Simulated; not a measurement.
## LaIr3B2

**What was measured.** A cell as deposited of hexagonal LaIr3B2 (space group P6/mmm), temperature not stated, from the Crystallography Open Database (1980, doi:10.1016/0038-1098(80)90221-5), has a, c = 5.543, 3.116 Å and 13.82 Å³/atom.

Method: r²SCAN, scalar-relativistic; no spin polarisation; PAW, 500 eV, Γ-centred 6×6×10 mesh, 0.05 eV Gaussian smearing; PAW files: the program's generated set soft_2.

Space group P6/mmm (No. 191). a = 5.573 Å, b = 5.573 Å, c = 3.096 Å, α = 90.00°, β = 90.00°, γ = 120.00°
```csv
atom,site,symmetry,x,y,z
La,1a,6/mmm,0.0000,0.0000,0.0000
B,2c,-6m2,0.3333,0.6667,0.0000
Ir,3g,mmm,0.5000,0.0000,0.5000
```

The chain of runs began from a cell as deposited in COD, expanded in volume.

The cell above was scaled in volume, and shape and atoms were relaxed at each volume within its symmetry. Energies are counted from the cell above.

Cell and atoms are those of this level's equilibrium.

```csv
V (Å³/atom),ΔE (meV/atom),P (GPa)
13.32,18.4,11.0
13.60,4.4,5.2
13.88,0.0,0.0
14.16,4.1,-4.6
14.43,?,?
14.85,44.1,-13.8
```

Fill in the withheld row.

ΔE (meV/atom): 15.2, P (GPa): -8.3.

What do the points give for the equilibrium volume, the bulk modulus and its pressure derivative (third-order Birch–Murnaghan)?

V0 = 13.88 Å³/atom, B0 = 241 GPa, B0′ = 5.5.

B0·V0 = 241.3 GPa × 13.88 Å³ = 20.91 eV/atom sets the scale: near the minimum ΔE ≈ ½ B0 V0 x², with x = V/V0 − 1, and a pressure of 2.4 GPa squeezes the volume by about 1 %. At the ends of the curve: x = −4.0 % predicts 16.8 meV/atom and the run gives 18.4; x = +7.0 % predicts 51.0 meV/atom and the run gives 44.1. The lopsidedness is anharmonic: atoms resist being pushed together more than being pulled apart.

**Against experiment.** r²SCAN gives 5.573, 3.096 Å and 13.88 Å³/atom, +0.4 % in volume (+0.1 % in length) from the database's cell. The axes miss by +0.5 %, −0.6 %, so errors cancel in the volume. 

These numbers lack spin–orbit coupling. The run is a metal.

Wall time of the runs with 6 atoms in the input, where recorded: r2SCAN fixed-volume relaxation (5 runs), 19 to 58 s each; r2SCAN single point, 39 s. They ran on 4 threads of Arm Neoverse V1. Launch command: `dft run input.yaml --threads 4 --pin off --max-ram 8192MiB --backend cpu --events-out ev --progress --plain --runs-dir out`. This isn't a like-for-like benchmark. The hosts were shared with other jobs. The program was a development build.
